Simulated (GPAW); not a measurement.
Runs of GPAW 26.7.0 on HfPbO3. It takes space group Pm-3m (No. 221, cubic). Conventional cell: a = 4.155 Å, b = 4.155 Å, c = 4.155 Å, α = 90.00°, β = 90.00°, γ = 90.00°. Pb (site symmetry m-3m) is surrounded by 12 O at 2.94 Å. Hf (site symmetry m-3m) has 6 O at 2.08 Å as nearest neighbours. O (site symmetry 4/mmm) has 2 Hf at 2.08 Å as nearest neighbours. The cell comes from a database or a generator and needn't be the stable form of this composition.

```tsv
level	U	gap on the mesh (eV)	pressure (GPa)
PBEsol+U	Hf d U = 8 eV	-	(b)
PBEsol+U	Hf d U = 2 eV	2.58	(c)
PBEsol	-	2.60	-4.0
PBEsol+U	Hf d U = 3 eV	-	-0.3
PBEsol+U	Hf d U = 6 eV	-	3.8
PBEsol+U	Hf d U = 4 eV	-	1.0
PBEsol+U	Hf d U = 1 eV	2.59	(a)
```

Alike in all rows: task band structure; potentials or basis PAW data sets generated in the run's folder for this functional, pw; no spin polarisation; cell as given; k mesh 7 × 7 × 7; cutoff (eV) 800; smearing fermi-dirac 0.05 eV.

Q: Estimate the missing entries.

A: (a) -2.9; (b) 6.7; (c) -1.6.

Caveats: spin-orbit coupling is left out, which moves the levels of the heavy elements (some runs); spin-orbit coupling is left out, which as a rule narrows the gap of such compounds by several tenths of an eV (some runs); the mesh misses the band edges, which the band path finds closer together (some runs).

A k mesh can miss the band edges, and the runs leave out spin-orbit coupling on Hf, Pb.

Wall times with 5 atoms in the input: PBEsol band structure, 3.6 min; PBEsol+U band structure (6 runs), 3.6 to 3.9 min each. They ran on one thread of Arm Neoverse V2. The times give a sense of scale, and aren't a controlled comparison. The hosts were shared with other jobs, which can slow a run.
